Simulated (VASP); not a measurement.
# TiSi (Amm2) in VASP: further runs

One crystal, TiSi, is run at these levels: PBEsol, r2SCAN; tasks: single point.

All numbers are computed with VASP 6.6.1; they aren't measurements. Logs are shortened: lines on timing, memory, paths and dates and some standing lists are left out, and cuts for length are marked.

## (1) The undisturbed crystal

Symmetry: Amm2, No. 38, orthorhombic system. Conventional cell: a = 3.799 Å, b = 3.613 Å, c = 4.279 Å, α = 90.00°, β = 90.00°, γ = 90.00°. Around Ti (site symmetry mm2) lie 8 Si at 2.62 to 2.90 Å and 4 Ti at 2.80 Å. Si (site symmetry mm2) is surrounded by 8 Ti at 2.62 to 2.90 Å and 4 Si at 2.80 Å.

The cell comes from a database or a generator and needn't be the stable form of this composition.

## (2) Single point, PBEsol (one atom moved)

INCAR

```
SYSTEM = TiSi
PREC = Accurate
ENCUT = 520
EDIFF = 1E-6
ISMEAR = 0
SIGMA = 0.1
LREAL = .FALSE.
LASPH = .TRUE.
NELM = 80
ALGO = Fast
ISIF = 2
LWAVE = .FALSE.
LCHARG = .TRUE.
GGA = PS
LELF = .TRUE.
LVHAR = .TRUE.
NBANDS = 15
```

KPOINTS

```
Automatic mesh
0
G
  12 16 16
  0 0 0
```

POSCAR

```
TiSi
1.0
    3.7989490000      0.0000000000      0.0000000000
    0.0000000000      1.8066970000      2.1394810000
    0.0000000000     -1.8066970000      2.1394810000
Ti Si
1 1
Direct
   -0.0047328880      0.0571482752      0.0137154251
    0.5000000000      0.5566640000      0.5566640000
```

Potentials or basis: VASP PAW PBE potentials, release 64 (Ti_sv, Si).

Run with:

```bash
$ cat potpaw_PBE.64/Ti_sv/POTCAR potpaw_PBE.64/Si/POTCAR > POTCAR
$ mpirun -np 1 vasp_std > vasp.out
```

OUTCAR:

```text
SYSTEM = TiSi
   PREC = Accurate
   ENCUT = 520
   EDIFF = 1E-6
   ISMEAR = 0
   LREAL = .FALSE.
   LASPH = .TRUE.
   NELM = 80
   ISIF = 2
   GGA = PS

 ion  position               nearest neighbor table
   1  0.995  0.057  0.014-   2 2.56   2 2.58   2 2.66   2 2.69   2 2.78   2 2.81   2 2.92   2 2.94

   2  0.500  0.557  0.557-   1 2.56   1 2.58   1 2.66   1 2.69   1 2.78   1 2.81   1 2.92   1 2.94

  LATTYP: Found a base centered orthorhombic cell.
 ALAT       =     3.6133940000
 B/A-ratio  =     1.1841946934
 C/A-ratio  =     1.0513519976

  Lattice vectors:

 A1 = (   0.0000000000,   1.8066970000,  -2.1394810000)
 A2 = (   0.0000000000,   1.8066970000,   2.1394810000)
 A3 = (   3.7989490000,   0.0000000000,   0.0000000000)

Analysis of symmetry for initial positions (statically):
=====================================================================
 Subroutine PRICEL returns:
 Original cell was already a primitive cell.

 Routine SETGRP: Setting up the symmetry group for a
 base centered orthorhombic supercell.

 Subroutine GETGRP returns: Found  1 space group operations
 (whereof  1 operations were pure point group operations)
 out of a pool of  8 trial point group operations.

The static configuration has the point symmetry C_1 .

Analysis of symmetry for dynamics (positions and initial velocities):
=====================================================================
 Subroutine PRICEL returns:
 Original cell was already a primitive cell.

 Routine SETGRP: Setting up the symmetry group for a
 base centered orthorhombic supercell.

 Subroutine GETGRP returns: Found  1 space group operations
 (whereof  1 operations were pure point group operations)
 out of a pool of  8 trial point group operations.

The dynamic configuration has the point symmetry C_1 .

 Subroutine INISYM returns: Found  1 space group operations
 (whereof  1 operations are pure point group operations),
 and found     1 'primitive' translations

----------------------------------------------------------------------------------------

                                     Primitive cell

  volume of cell :      29.3689

  direct lattice vectors                    reciprocal lattice vectors
     3.798949000  0.000000000  0.000000000     0.263230699  0.000000000  0.000000000
     0.000000000  1.806697000  2.139481000     0.000000000  0.276748121  0.233701538
     0.000000000 -1.806697000  2.139481000     0.000000000 -0.276748121  0.233701538

  length of vectors
     3.798949000  2.800273736  2.800273736     0.263230699  0.362223593  0.362223593

  position of ions in fractional coordinates (direct lattice)
     0.995267112  0.057148275  0.013715425
     0.500000000  0.556664000  0.556664000

  ion indices of the primitive-cell ions
   primitive index   ion index
                 1           1
                 2           2

----------------------------------------------------------------------------------------

 KPOINTS: Automatic mesh

Automatic generation of k-mesh.
 Grid dimensions read from file:
 generate k-points for:   12   16   16

 Generating k-lattice:

  Cartesian coordinates                     Fractional coordinates (reciprocal lattice)
     0.021935892  0.000000000  0.000000000     0.083333333  0.000000000  0.000000000
     0.000000000  0.017296758  0.014606346     0.000000000  0.062500000 -0.000000000
     0.000000000 -0.017296758  0.014606346     0.000000000 -0.000000000  0.062500000

  Length of vectors
     0.021935892  0.022638975  0.022638975

  Shift w.r.t. Gamma in fractional coordinates (k-lattice)
     0.000000000  0.000000000  0.000000000

 Subroutine IBZKPT returns following result:
 ===========================================

 Found   1540 irreducible k-points:

 Following reciprocal coordinates:
            Coordinates               Weight
  0.000000  0.000000  0.000000      1.000000
  0.083333  0.000000  0.000000      2.000000
  0.166667  0.000000  0.000000      2.000000
  0.250000  0.000000  0.000000      2.000000
  0.333333  0.000000  0.000000      2.000000
  0.416667  0.000000  0.000000      2.000000
[... 16 lines left out ...]
  0.333333 -0.062500  0.000000      2.000000
 -0.333333  0.000000 -0.062500      2.000000
 [... further k-points ...]
   k-points           NKPTS =   1540   k-points in BZ     NKDIM =   1540   number of bands    NBANDS=     15
   number of dos      NEDOS =    301   number of ions     NIONS =      2
   total plane-waves  NPLWV =  16128
   dimension x,y,z NGX =    28 NGY =   24 NGZ =   24
   dimension x,y,z NGXF=    56 NGYF=   48 NGZF=   48
   ions per type =               1   1
   NGX,Y,Z   is equivalent  to a cutoff of  12.25, 14.25, 14.25 a.u.
   NGXF,Y,Z  is equivalent  to a cutoff of  24.51, 28.50, 28.50 a.u.
 SYSTEM =  TiSi
   PREC   = accura    normal or accurate (medium, high low for compatibility)
   ISTART =      0    job   : 0-new  1-cont  2-samecut
   ICHARG =      2    charge: 1-file 2-atom 10-const
   ISPIN  =      1    spin polarized calculation?
   LNONCOLLINEAR =      F non collinear calculations
   LSORBIT =      F    spin-orbit coupling
   LASPH  =      T    aspherical Exc in radial PAW
   ENCUT  =  520.0 eV  38.22 Ry    6.18 a.u.   7.06  5.21  5.21*2*pi/ulx,y,z
   NELM   =     80;   NELMIN=  2; NELMDL= -5     # of ELM steps
   EDIFF  = 0.1E-05   stopping-criterion for ELM
   LREAL  =      F    real-space projection
   EDIFFG = 0.1E-04   stopping-criterion for IOM
   NSW    =      0    number of steps for IOM
   IBRION =     -1    ionic relax: 0-MD 1-quasi-New 2-CG
   NFREE  =      0    steps in history (QN), initial steepest desc. (CG)
   ISIF   =      2    stress and relaxation
   ISYM   =      2    0-nonsym 1-usesym 2-fastsym
   POTIM  = 0.5000    time-step for ionic-motion
   TEBEG  =    0.0;   TEEND  =   0.0 temperature during run
   PSTRESS=    0.0 pullay stress
   NELECT =      16.0000    total number of electrons
   NUPDOWN=      -1.0000    fix difference up-down
   EMIN   =  10.00;   EMAX   =-10.00  energy-range for DOS
   EFERMI =   0.00;   METHOD = LEGACY
   ISMEAR =     0;   SIGMA  =   0.10  broadening in eV -4-tet -1-fermi 0-gaus
   EFERMI_NEDOS =   21; number of points for ismear=-14 and -15
   IALGO  =     68    algorithm
   IMIX   =      4    mixing-type and parameters
     AMIX     =   0.40;   BMIX     =  1.00
     AMIX_MAG =   1.60;   BMIX_MAG =  1.00
  volume/ion in A,a.u.               =      14.68        99.10
  Fermi-wavevector in a.u.,A,eV,Ry     =   1.337065  2.526686 24.323706  1.787742
  Thomas-Fermi vector in A             =   2.465642
   LORBIT       =      0    0 simple, 1 ext, 2 COOP (PROOUT), +10 PAW based schemes
   GGA     = PS    functional components
   LHFCALC =     F    Hartree Fock is set to
   AEXX    =    0.0000 exact exchange contribution
   IVDW    =     0    specifies the selected vdW correction
   LEPSILON=     F    determine dielectric tensor
   LRPA    =     F    only Hartree local field effects (RPA)
 non-spin polarized calculation
 RMM-DIIS sequential band-by-band and
 Gauss-broadening in eV      SIGMA  =   0.10
  energy-cutoff  :      520.00
  volume of cell :       29.37
 maximum number of plane-waves:       814
   NGX = 15   NGY = 11   NGZ = 11

 number of electron      15.9999999 magnetization

 Free energy of the ion-electron system (eV)
  ---------------------------------------------------
  ext. energy  EPLUGINS =         0.00000000
  ---------------------------------------------------
  free energy    TOTEN  =       -15.28695052 eV

  energy without entropy =      -15.28065262  energy(sigma->0) =      -15.28380157

 E-fermi :   9.9332     XC(G=0): -11.8152

 val. band max:        9.9330089003   @ k =   0.4167   0.1250  -0.1250
 cond. band min:       9.9345139162   @ k =   0.3333  -0.3125   0.1875
 fundamental gap:      0.0015050159
 Fermi energy:         9.9332385964

 k-point     1 :       0.0000    0.0000    0.0000
  band No.  band energies     occupation
      1     -46.5056      2.00000
      2     -23.0153      2.00000
      3     -22.6124      2.00000
      4     -22.4994      2.00000
      5      -1.6911      2.00000
      6       7.5670      2.00000
      7       8.3715      2.00000
      8       8.8835      2.00000
      9      11.5967      0.00000
     10      12.2982      0.00000
     11      12.7609      0.00000
     12      15.1062      0.00000
     13      15.9392      0.00000
     14      16.4186      0.00000
     15      18.4788      0.00000

 k-point     2 :       0.0833    0.0000    0.0000
  band No.  band energies     occupation
      1     -46.5054      2.00000
      2     -23.0183      2.00000
      3     -22.6122      2.00000
      4     -22.4993      2.00000
      5      -1.6243      2.00000
      6       6.9996      2.00000
      7       8.8181      2.00000
      8       8.9024      2.00000
      9      11.4913      0.00000
     10      12.2446      0.00000
     11      12.7671      0.00000
     12      15.3131      0.00000
     13      16.0669      0.00000
     14      16.6248      0.00000
     15      18.3617      0.00000

 k-point     3 :       0.1667    0.0000    0.0000
  band No.  band energies     occupation
      1     -46.5051      2.00000
      2     -23.0264      2.00000
      3     -22.6119      2.00000
      4     -22.4990      2.00000
      5      -1.4308      2.00000
      6       6.1024      2.00000
      7       8.9541      2.00000
      8       9.3912      2.00000
      9      11.2435      0.00000
     10      12.1096      0.00000
     11      12.7833      0.00000
     12      15.8508      0.00000
     13      16.3970      0.00000
     14      17.2092      0.00000
     15      18.0605      0.00000

 k-point     4 :       0.2500    0.0000    0.0000
  band No.  band energies     occupation
      1     -46.5046      2.00000
      2     -23.0374      2.00000
      3     -22.6114      2.00000
      4     -22.4985      2.00000
      5      -1.1326      2.00000
      6       5.1866      2.00000
      7       9.0279      2.00000
      8       9.8652      1.66424
      9      10.9665      0.00000
     10      11.9460      0.00000
     11      12.8048      0.00000
     12      16.5652      0.00000
     13      16.8400      0.00000
     14      17.6944      0.00000
     15      18.0061      0.00000
[... 307 lines left out ...]
 k-point    22 :       0.3333    0.0625   -0.0000
  band No.  band energies     occupation
      1     -46.5016      2.00000
      2     -23.0454      2.00000
      3     -22.6209      2.00000
      4     -22.5080      2.00000
      5      -0.7123      2.00000
      6       4.4364      2.00000
      7       9.1247      2.00000
      8      10.1278      0.00594
      9      10.7737      0.00000
     10      11.7252      0.00000
     11      12.7599      0.00000
     12      16.2338      0.00000
     13      17.2631      0.00000
     14      18.3420      0.00000
     15      18.9130      0.00000

 k-point    23 :       0.3333   -0.0625    0.0000
  band No.  band energies     occupation
      1     -46.5016      2.00000
      2     -23.0454      2.00000
      3     -22.6209      2.00000
      4     -22.5080      2.00000
      5      -0.7122      2.00000
      6       4.4362      2.00000
      7       9.1249      2.00000
      8      10.1233      0.00718
      9      10.7791      0.00000
     10      11.7252      0.00000
     11      12.7593      0.00000
     12      16.2342      0.00000
     13      17.2635      0.00000
     14      18.3422      0.00000
     15      18.9091      0.00000

 k-point    24 :      -0.3333    0.0000   -0.0625
  band No.  band energies     occupation
      1     -46.5016      2.00000
      2     -23.0454      2.00000
      3     -22.6211      2.00000
      4     -22.5079      2.00000
      5      -0.7121      2.00000
      6       4.4360      2.00000
      7       9.1246      2.00000
      8      10.1285      0.00575
      9      10.7792      0.00000
     10      11.7195      0.00000
     11      12.7598      0.00000
     12      16.1988      0.00000
     13      17.3504      0.00000
     14      18.2719      0.00000
     15      18.9385      0.00000

 [... further k-points ...]

------------------------ aborting loop because EDIFF is reached ----------------------------------------

  FORCE on cell =-STRESS in cart. coord.  units (eV):
  Direction    XX          YY          ZZ          XY          YZ          ZX
  --------------------------------------------------------------------------------------
  -------------------------------------------------------------------------------------
  Total       -0.7057737     -0.8214442     -1.1683718     -0.0408732      0.0198596      0.0228677
  in kB      -38.5024898    -44.8127328    -63.7388812     -2.2297798      1.0834115      1.2475157
  external PRESSURE =     -49.0180346 kB  Pullay stress =       0.0000000 kB

 VOLUME and BASIS-vectors are now :
 -----------------------------------------------------------------------------
  energy-cutoff  :      520.00
  volume of cell :       29.37
      direct lattice vectors                 reciprocal lattice vectors
     3.798949000  0.000000000  0.000000000     0.263230699  0.000000000  0.000000000
     0.000000000  1.806697000  2.139481000     0.000000000  0.276748121  0.233701538
     0.000000000 -1.806697000  2.139481000     0.000000000 -0.276748121  0.233701538

 POSITION                                       TOTAL-FORCE (eV/Angst)
 -----------------------------------------------------------------------------------
      3.78097      0.07847      0.15161         0.143892     -0.486859      0.065302
      1.89947      0.00000      2.38194        -0.143892      0.486859     -0.065302
 -----------------------------------------------------------------------------------
    total drift:                                0.000214     -0.000427     -0.000143

  FREE ENERGIE OF THE ION-ELECTRON SYSTEM (eV)
  ---------------------------------------------------
  free  energy   TOTEN  =       -15.2869505179 eV

  energy  without entropy=      -15.2806526242  energy(sigma->0) =      -15.28380157
```

Wall time 15 min (1 thread of AMD EPYC 9R45 (Zen 5), shared host); peak memory 0.69 GiB.

What came out:

- Free energy: -15.2870 eV
- Pressure: -4.9 GPa
- Largest force: 0.512 eV/Å
- Band gap on the k mesh: none (metal or under the smearing width)

Forces in eV/Å, atoms in the order of the input:
```
Ti   0.144 -0.487  0.065
Si  -0.144  0.487 -0.065
```

Caveat: the PAW data sets were made with another functional, which shifts forces and pressure a little.

## (3) Single point, r2SCAN (functional r2SCAN, strained and moved within the space group)

POSCAR

```
TiSi
1.0
    3.6966433034      0.0000000000      0.0000000000
    0.0000000000      1.7580426498      2.0818647767
    0.0000000000     -1.7580426498      2.0818647767
Ti Si
1 1
Direct
    0.0000000000      0.0448360000      0.0448360000
    0.5000000000      0.5566640000      0.5566640000
```

INCAR.step1

```
SYSTEM = TiSi
PREC = Accurate
ENCUT = 520
ISMEAR = 0
SIGMA = 0.1
LREAL = .False.
LASPH = .True.
NELM = 100
NBANDS = 15
GGA = PE
ALGO = Normal
EDIFF = 1E-4
LWAVE = .True.
LCHARG = .False.
```

INCAR.step2

```
SYSTEM = TiSi
PREC = Accurate
ENCUT = 520
EDIFF = 1E-6
ISMEAR = 0
SIGMA = 0.1
LREAL = .False.
LASPH = .True.
NELM = 100
ALGO = Normal
ISIF = 2
LWAVE = .False.
LCHARG = .False.
METAGGA = R2SCAN
LMIXTAU = .True.
NBANDS = 15
ISTART = 1
```

KPOINTS

```
Automatic mesh
0
Gamma
  12 16 16
  0 0 0
```

Potentials or basis: VASP PAW PBE potentials, release 64 (Ti_sv, Si).

Run with:

```bash
$ cat potpaw_PBE.64/Ti_sv/POTCAR potpaw_PBE.64/Si/POTCAR > POTCAR
$ cp INCAR.step1 INCAR
$ mpirun -np 1 vasp_std > vasp.out
$ cp INCAR.step2 INCAR
$ mpirun -np 1 vasp_std > vasp.out
```

Wall time 5.4 min (1 thread of AMD EPYC 9R45 (Zen 5), shared host); peak memory 0.27 GiB.

It converged, with:

* Free energy: -22.7085 eV
* Pressure: 11.5 GPa
* Largest force: 0.077 eV/Å
* Band gap on the k mesh: none (metal or under the smearing width)

Forces in eV/Å, atoms in the order of the input:
```
Ti   0.000  0.000  0.077
Si   0.000  0.000 -0.077
```

Stress tensor (GPa, compression positive):
```
14.35  0.00  0.00
 0.00 12.97  0.00
 0.00  0.00  7.11
```

Levels at points of the mesh, in eV from the Fermi level:
```
           k point  band 6  band 7  band 8  band 9  band 10  band 11
(0.00, 0.00, 0.00)   -2.73   -1.80   -1.36    1.93     2.88     3.45
(0.50, 0.00, 0.00)   -7.15   -0.99    0.72    0.79     2.13     3.58
(0.00, 0.50, 0.00)   -7.13   -3.22   -1.02    2.19     2.79     4.89
(0.50, 0.50, 0.00)   -5.44   -2.92   -1.95    1.73     2.17     2.37
(0.00, 0.50, 0.50)   -4.37   -1.57   -1.51   -0.98    -0.33     3.55
(0.50, 0.50, 0.50)   -4.32   -3.76   -2.93    2.59     2.70     2.84
```

Caveat: the PAW data sets were made with another functional, which shifts forces and pressure a little.
